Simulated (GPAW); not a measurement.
Runs of GPAW 26.7.0 on ZrS2. Symmetry: P-3m1, No. 164, trigonal system. The conventional cell has a = 3.691 Å, b = 3.691 Å, c = 6.041 Å, α = 90.00°, β = 90.00°, γ = 120.00°. Around Zr (site symmetry -3m) lie 6 S at 2.57 Å. S (site symmetry 3m) has 3 Zr at 2.57 Å as nearest neighbours. The cell is a database's computed one.

```tsv
task	level	potentials or basis	cell	k mesh	cutoff (eV)	maxiter	eigensolver	band path	band points	optimizer	mesh quality	gap on the mesh (eV)	pressure (GPa)	relaxed volume (Å³/atom)	largest force (eV/Å)
single point	B3LYP	GPAW PAW data sets (gpaw-data 1.2.1), pw	as given	3 × 3 × 2	450	60	-	-	-	-	coarse	2.50	-	-	-
band structure	BLYP	PAW data sets generated in the run's folder for this functional, pw	as given	8 × 8 × 5	600	150	davidson	GMKGALHA,LM,KH	60	-	not flagged	(b)	(c)	-	0.21
relaxation of cell and atoms	revPBE	the program's PAW data sets (release 1.2.1) made for this functional, pw	relaxed	8 × 8 × 5	600	150	-	-	-	BFGS	not flagged	1.26	0.0	30.58	-
relaxation of cell and atoms	PBEsol	PAW data sets generated in the run's folder for this functional, pw	relaxed	6 × 6 × 3	600	150	-	-	-	FIRE	not flagged	0.89	0.0	22.41	-
one-shot levels of the hybrid HSE06	PBE	GPAW PAW data sets (gpaw-data 1.2.1), pw	as given	5 × 5 × 3	500	150	-	-	-	-	coarse	1.15	0.1	-	-
single point	HSE06	GPAW PAW data sets (gpaw-data 1.2.1), pw	as given	4 × 4 × 2	500	60	-	-	-	-	coarse	1.86	-	-	0.19
relaxation of cell and atoms	PBEsol+D3(BJ)	PAW data sets generated in the run's folder for this functional, pw	relaxed	8 × 8 × 5	600	150	-	-	-	BFGS	not flagged	0.34	0.0	(a)	-
single point	PBE0	GPAW PAW data sets (gpaw-data 1.2.1), pw	as given	4 × 4 × 2	450	60	-	-	-	-	coarse	2.57	-	-	(d)
```

Alike in all rows: no spin polarisation; smearing fermi-dirac 0.05 eV.

Q: Fill in the values left out.

A: (a) 20.41; (b) 1.10; (c) 3.7; (d) 0.22.

Caveats: some runs use coarse meshes; this functional lacks dispersion, which binds the layers, so the pressure and a relaxed spacing across them are unreliable (some runs); an odd mesh through Γ misses points on the zone boundary, where band edges often lie (some runs); exact exchange converges slowly with the k mesh, and this mesh is small (some runs); the PAW data sets were made with another functional, which shifts forces and pressure a little (some runs); the real-space grid changes only in steps as the cell moves (some runs); the volume moved by over 15 % at a fixed basis, so the end points are rough (some runs); this functional lacks dispersion, which binds the layers, so the pressure and a relaxed spacing across them are unreliable, and here the layers came unbound (some runs).

A k mesh can miss the band edges, and the runs leave out spin-orbit coupling on Zr.

Cost: 8 timed runs behind this (inputs of 3 atoms) needed 73 s to 17 min of wall time each (median 8.6 min), on 1 to 4 threads or MPI ranks of Arm Neoverse V1 or Intel Xeon Platinum 8488C (Sapphire Rapids). For example: BLYP band structure, 73 s on one thread; PBEsol+D3(BJ) cell relaxation, 4.5 min on one thread; HSE06 single point, 8.1 min on 4 MPI ranks; PBE0 single point, 9.9 min on 4 MPI ranks; PBEsol cell relaxation, 12 min on one thread; B3LYP single point, 17 min on one thread. Each time covers all that its run computed. The hosts were shared with other jobs, which can slow a run.
